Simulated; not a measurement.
# CoN: a line through an energy map

Method: DFT PBE, scalar-relativistic, plane waves, PAW.

**1. The structure to begin with**

The structure is cubic, space group F-43m (No. 216). The conventional cell has a = 4.248 Å, b = 4.248 Å, c = 4.248 Å, α = 90.00°, β = 90.00°, γ = 90.00°. Co (site symmetry -43m) is surrounded by 4 N at 1.84 Å. Around N (site symmetry -43m) lie 4 Co at 1.84 Å.

Coordinates:

```xyz
2
Lattice="0.0000 2.1239 2.1239 2.1239 0.0000 2.1239 2.1239 2.1239 0.0000" Properties=species:S:1:pos:R:3 pbc="T T T"
Co    0.0000    0.0000    0.0000
N     1.0619    1.0619    1.0619
```

It goes back to a database entry, which need not be the stable form.

It is the result of an earlier relaxation at this level (volume 9.58 Å³/atom; gap on the mesh: none (metal)).

**2. What is varied**

The energy is mapped over volume and a fixed ferromagnetic moment.

The axes are (1) volume per atom: 9 values from 7.86 to 11.30 Å³; (2) total spin moment of the cell, held fixed: 11 values from 0.00 to 2.20 μB.

Nothing else is relaxed (shape and fractional coordinates fixed). Points are written as (first, second).

**3. The run at (8.72 Å³, 0.00 μB)**

input.yaml

```yaml
crystal:
  lattice:
    - [0.0, 2.0581275599, 2.0581275599]
    - [2.0581275599, 0.0, 2.0581275599]
    - [2.0581275599, 2.0581275599, 0.0]
  atoms:
    - { symbol: Co, position: [0.0, 0.0, 0.0] }
    - { symbol: "N", position: [0.25, 0.25, 0.25] }
basis:
  ecutwfc: 520.0
kpoints:
  mp_grid: { grid: [20, 20, 20] }
hamiltonian:
  xc: pbe
scf:
  occupations: { method: gaussian, width: 0.15 }
  lower_state_search: "off"
output:
  forces: true
  stress: true
  eigenvalues: true
```

Launch:

```console
$ dft run input.yaml --threads 2 --pin off --max-ram 4096MiB --backend cpu --events-out ev --progress --plain --runs-dir out
```

Q: Estimate wall time and peak memory on 2 threads of Arm Neoverse V1, shared host.

About 4.1 s, with a peak of 0.39 GiB.
